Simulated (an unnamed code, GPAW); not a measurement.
This is a calculation of Nb3In for the unnamed code. Atoms were shifted at random by some hundredths of an Å from the given cell, which wasn't relaxed again for these runs. The cell comes from a database or a generator and needn't be the stable form of this composition.

File input.yaml:

```yaml
crystal:
  lattice:
    - [1.73762831, -2.32510384, 0.0]
    - [1.73762831, 2.32510384, 0.0]
    - [0.0, 0.0, 9.45286473]
  atoms:
    - { symbol: In, position: [-0.003353, -0.007795, 0.001043] }
    - { symbol: Nb, position: [0.491597, 0.516355, 0.253322] }
    - { symbol: Nb, position: [-0.006132, -0.014813, 0.503407] }
    - { symbol: Nb, position: [0.499568, 0.503686, 0.743531] }
kpoints:
  mp_grid: { grid: [10, 10, 3] }
scf:
  occupations: { method: fermi_dirac, width: 0.05 }
hamiltonian:
  xc: pbesol
  pseudopotentials: { kind: all_electron, lapw: { basis_error: 0.001 } }
output:
  forces: true
  stress: true
  eigenvalues: true
  populations: true
```

Potentials or basis: all-electron LAPW, scalar-relativistic.

Run with:

```bash
$ dft run input.yaml --threads 2 --pin off --max-ram 8192MiB --backend cpu --events-out ev --progress --plain --runs-dir out
```

Task: Set up the same calculation for GPAW 26.7.0 (ASE script). Potentials or basis there: PAW data sets generated for this functional, cutoff 600 eV.

Result: As run (cutoffs and basis follow the program's own potentials, and thresholds, step limits or extra output files can differ):

File run.py:

```python
from ase import Atoms
from ase.dft.bandgap import bandgap
from ase.io import write
from ase.units import GPa
from gpaw import GPAW, PW, setup_paths

setup_paths.insert(0, '.')

atoms = Atoms(['In', 'Nb', 'Nb', 'Nb'],
              cell=[[1.73762831, -2.32510384, 0.0],
                    [1.73762831, 2.32510384, 0.0],
                    [0.0, 0.0, 9.45286473]],
              scaled_positions=[[-0.003353, -0.007795, 0.001043],
                                [0.491597, 0.516355, 0.253322],
                                [-0.006132, -0.014813, 0.503407],
                                [0.499568, 0.503686, 0.743531]],
              pbc=True)

calc = GPAW(mode=PW(600),
            xc='PBEsol',
            kpts={'size': (10, 10, 3), 'gamma': True},
            occupations={'name': 'fermi-dirac', 'width': 0.05},
            nbands=45,
            convergence={'density': 1e-05, 'energy': 1e-05},
            maxiter=150,
            txt='gpaw.txt')
atoms.calc = calc
energy = atoms.get_potential_energy()
forces = atoms.get_forces()
stress = atoms.get_stress()
calc.write('gs.gpw')
write('result.traj', atoms)
print(f'Energy: {energy:.6f} eV')
print('Forces (eV/A):')
print(forces.round(4))
print('Stress (GPa):', (stress / GPa).round(3))
print('Fermi level:', round(calc.get_fermi_level(), 4), 'eV')
print(f'Gap: {bandgap(calc)[0]:.4f} eV, direct: {bandgap(calc, direct=True)[0]:.4f} eV')
```

Potentials or basis: PAW data sets generated in the run's folder for this functional, pw.

The run is started by

```console
$ gpaw-setup -f PBEsol In Nb
$ OMP_NUM_THREADS=1 python run.py
```

Both were run:

|  | unnamed code | GPAW |
| --- | --- | --- |
| Pressure | -5.7 GPa | -6.3 GPa |
| Largest force | 0.606 eV/Å | 0.601 eV/Å |

Where the unnamed code's input types no cutoff or centring, it takes its own default and a Γ-centred mesh.

Pressure is positive in compression.

Wall-clock times with 4 atoms in the input: PBEsol single point in the unnamed code, 3.8 min on 2 threads of Arm Neoverse V1. The times give a sense of scale. The hosts were shared, and the unnamed code was a development build.
